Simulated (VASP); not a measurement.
The system is BaCuSeO.

```xyz
8
Lattice="4.3097 0.0000 0.0000 0.0000 4.3097 0.0000 0.0000 0.0000 9.7816" Properties=species:S:1:pos:R:3 pbc="T T T"
Ba    2.1361    0.0427    3.5149
Ba   -0.0569    2.1892    6.2219
Se    0.0233    2.1235    1.2834
Se    2.1124   -0.0040    8.4479
Cu    0.0355   -0.0225    0.1474
Cu    2.1903    2.1734   -0.0385
O    -0.0975    0.0345    4.8758
O     2.1570    2.2237    4.8861
```

The cell comes from a database or a generator and needn't be the stable form of this composition.

The cell isn't the ideal one: atoms moved at random, drawn with an rms of 0.1 Å.

```yaml
Program: VASP 6.6.1
Task: relaxation of cell and atoms
Functional: RPBE
Dispersion: D3(BJ)
Potentials_or_basis: VASP PAW PBE potentials, release 54 (Ba_sv, Se, Cu, O)
Cutoff: 600 eV
k_mesh: 5 × 5 × 3
Occupations: fermi-dirac, width 0.02 eV
Spin: no spin polarisation
```

At the start: pressure -12.0 GPa; volume 22.71 Å³/atom.

How do energy, volume and symmetry change on relaxing?

Over 29 steps the energy falls by 451.8 meV/atom and the volume is 15.61 Å³/atom (-31.3 %); space group P4/nmm (No. 129, to 0.05 Å).

Step by step:
```tsv
step	energy change (eV)	largest force (eV/Å)	pressure (GPa)	volume (Å³)
1	0.0000	0.5959	-11.95	181.67
2	-1.4793	3.6594	5.41	140.67
3	-1.5872	2.8744	0.38	147.52
4	-2.5283	2.0618	2.03	136.11
5	-2.0809	1.9585	21.16	114.75
6	-2.7737	1.7675	6.84	128.38
7	-2.7989	1.8044	9.23	125.08
8	-3.2039	0.8716	-1.60	131.49
9	-3.2285	0.6555	0.32	130.14
10	-3.2973	0.3709	-0.20	130.52
11	-3.3462	0.3578	-0.98	131.18
12	-3.4071	0.2713	0.01	129.57
13	-3.4579	0.5584	2.19	126.70
14	-3.4917	0.5075	1.60	126.90
15	-3.5553	0.3966	-0.14	127.34
16	-3.5099	0.4433	-2.79	127.57
17	-3.5670	0.3954	-0.95	127.49
18	-3.5856	0.2883	-0.68	126.79
19	-3.6017	0.2066	-0.01	125.42
20	-3.6018	0.2138	0.11	125.29
21	-3.6073	0.1527	-0.05	125.19
22	-3.6105	0.1657	-0.15	125.03
23	-3.6129	0.0679	0.09	124.74
24	-3.6132	0.0545	0.23	124.58
25	-3.6137	0.0504	-0.08	124.90
26	-3.6137	0.0503	-0.16	124.95
27	-3.6141	0.0204	-0.10	124.90
28	-3.6142	0.0194	0.01	124.87
29	-3.6143	0.0094	-0.04	124.88
```

Final structure:
```yaml
crystal:
  lattice:
    - [4.23413, -0.00001, -0.00261]
    - [0.00003, 4.22990, 0.00289]
    - [0.00294, -0.00364, 6.97294]
  atoms:
    - { symbol: Ba, position: [0.49663, 0.00399, 0.32880] }
    - { symbol: Ba, position: [0.99648, 0.50418, 0.67108] }
    - { symbol: Se, position: [0.99637, 0.50388, 0.16945] }
    - { symbol: Se, position: [0.49678, 0.00414, 0.83039] }
    - { symbol: Cu, position: [0.99691, 0.00416, 0.99990] }
    - { symbol: Cu, position: [0.49617, 0.50413, 0.99999] }
    - { symbol: O, position: [0.99662, 0.00433, 0.49940] }
    - { symbol: O, position: [0.49644, 0.50396, 0.50040] }
```

Caveat: the volume moved by over 15 % at a fixed basis, so the end points are rough; the PAW data sets were made with another functional, which shifts forces and pressure a little; the run has no spin polarisation; pairwise dispersion overbinds metals, which lowers pressure and volume.

The RPBE+D3(BJ) cell relaxation behind this (8 atoms in its input) needed 2.2 h (wall time) on one MPI rank of Intel Xeon Platinum 8259CL (Skylake/Cascade Lake). Launch command: `mpirun -np 1 vasp_std > vasp.out`. The host was shared with other jobs, which can slow a run.
